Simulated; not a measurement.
Input and command of a calculation (plane waves; scalar-relativistic PAW potentials unless the input names others):

```yaml
crystal:
  lattice:
    - [3.3600192575, 0.0, 0.0]
    - [0.0, 3.3600192575, 0.0]
    - [0.0, 0.0, 3.3600192575]
  atoms:
    - { symbol: Sc, position: [0.5, 0.5, 0.5] }
    - { symbol: Al, position: [0.0, 0.0, 0.0] }
basis:
  ecutwfc: 420
  xc_grid: 2
kpoints:
  mp_grid: { grid: [12, 12, 12] }
hamiltonian:
  xc: pbe
  dispersion: d3bj
scf:
  occupations: { method: fermi_dirac, width: 0.15 }
output:
  forces: true
  eigenvalues: true
  stress: true
```

```bash
dft run input.yaml --threads 1 --pin off --max-ram 3072MiB --backend cpu --events-out ev --progress --plain --runs-dir out
```

Abridged log:
```
Basis set: ecut = 420 eV, 739 PW (Γ), exchange–correlation on 48×48×48 points (8 copies of the dense FFT grid, shifted against one another)
Bands: 11, of which v1, the nominal top of the filled ones, is band 7 counted from 1 (6 counted from 0)
Symmetry: 48 space group operations
k-points: 84 of 1728
SCF iter   1: F=—  HF=-2675.026346 eV  |F-HF|=—  |Δ(HF+E_count)|=         —  Δρ=2.26e-3  dr2=3.93e-3  ethr=1.77e-3  ⟨swp⟩=5.0  Hψ=4869  notcnv=0
SCF iter   2: F=—  HF=-2675.025146 eV  |F-HF|=—  |Δ(HF+E_count)|=   1.20e-3  Δρ=9.58e-4  dr2=7.25e-4  ethr=2.81e-5  ⟨swp⟩=1.0  Hψ=1596  notcnv=0
SCF iter   3: F=—  HF=-2675.024919 eV  |F-HF|=—  |Δ(HF+E_count)|=   2.27e-4  Δρ=1.64e-4  dr2=6.85e-6  ethr=5.18e-6  ⟨swp⟩=2.0  Hψ=1174  notcnv=0
SCF iter   4: F=—  HF=-2675.024944 eV  |F-HF|=—  |Δ(HF+E_count)|=   2.58e-5  Δρ=4.60e-5  dr2=6.52e-7  ethr=4.89e-8  ⟨swp⟩=2.0  Hψ=1179  notcnv=0
SCF iter   5: F=-2675.024945 eV  HF=-2675.024945 eV  |F-HF|=8.22e-10  |Δ(HF+E_count)|=   8.89e-8  Δρ=3.17e-6  dr2=2.22e-9  ethr=4.66e-9  ⟨swp⟩=2.7  Hψ=1555  notcnv=0
SCF iter   6: F=-2675.024945 eV  HF=-2675.024945 eV  |F-HF|=5.00e-12  |Δ(HF+E_count)|=  5.13e-10  Δρ=2.46e-7  dr2=1.07e-11  ethr=1.59e-11  ⟨swp⟩=1.0  Hψ=2901  notcnv=0
SCF 1 converged in 6 iterations: F = -2675.024945 eV  dr2 = 1.07e-11
SCF converged after 6 iterations
Free energy (F): -2675.024945 eV
Harris-Foulkes:  -2675.024945 eV  (|F-HF|=5.00e-12)
Internal energy: -2674.948206 eV  (E = F + TS)
E sigma→0 (E₀):  -2674.986575 eV
Entropy (-TS):   -0.076738 eV (-38.369 meV/atom)
Fermi energy:    9.719899 eV
  E_disp       = -0.783724  (pairwise vdW)
--- Forces (eV/Å), atoms counted from 1 ---
  atom   1  Sc     0.00000000     0.00000000     0.00000000
  atom   2  Al     0.00000000     0.00000000     0.00000000
--- Stress (GPa, compression-positive) ---
       -1.854127       0.000000       0.000000
        0.000000      -1.854127       0.000000
        0.000000       0.000000      -1.854127
  P = ⅓ Tr σ = -1.8541 GPa (-18.541 kbar)
```

Apart from outputs and empty bands, the input differs from a reference run on usual settings in basis.xc_grid: not typed → 2; hamiltonian.dispersion: not typed → "d3bj". The reference, at the same geometry (not necessarily relaxed), gave pressure 1.57 GPa, largest force 0.000 eV/Å, no gap on the mesh. This run converged in 6 SCF iterations (reference: 6) with an energy at zero smearing 392 meV/atom below the reference's (the Hamiltonian itself differs), pressure -1.85 GPa, largest force 0.000 eV/Å, no gap on the mesh.

The run took 2 s on 1 thread of Arm Neoverse V1, on a shared host, peak memory 0.31 GiB.